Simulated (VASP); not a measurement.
Input of a VASP 6.6.1 run:

INCAR

```
SYSTEM = LiBr
ALGO = Normal
EDIFF = 1E-6
ENCUT = 520
GGA = PE
ISIF = 2
ISMEAR = 0
LASPH = .True.
LCHARG = .False.
LREAL = .False.
LWAVE = .False.
NBANDS = 12
NELM = 100
PREC = Accurate
SIGMA = 0.1
```

Contents of KPOINTS:

```
k-points
0
Gamma
  6 6 6
  0 0 0
```

Contents of POSCAR:

```
LiBr
1.0
    3.3340942833      0.0000000000      0.0000000000
    0.0000000000      3.3340942833      0.0000000000
    0.0000000000      0.0000000000      3.3340942833
Li Br
1 1
Direct
    0.0000000000      0.0000000000      0.0000000000
    0.5000000000      0.5000000000      0.5000000000
```

Potentials or basis: VASP PAW PBE potentials, release 64 (Li_sv, Br).

Run with:

```bash
$ cat potpaw_PBE.64/Li_sv/POTCAR potpaw_PBE.64/Br/POTCAR > POTCAR
$ mpirun -np 1 vasp_std > vasp.out
```

**Question.** What does it give for the band gap on the k mesh?

**Answer.** 3.52 eV, indirect (least direct gap 3.55 eV).

 A k mesh can miss the band edges.

Cost: the PBE single point behind this (2 atoms in its input) took 6 s of wall time on one MPI rank of Intel Xeon Platinum 8488C (Sapphire Rapids). The host was shared with other jobs, which can slow a run.
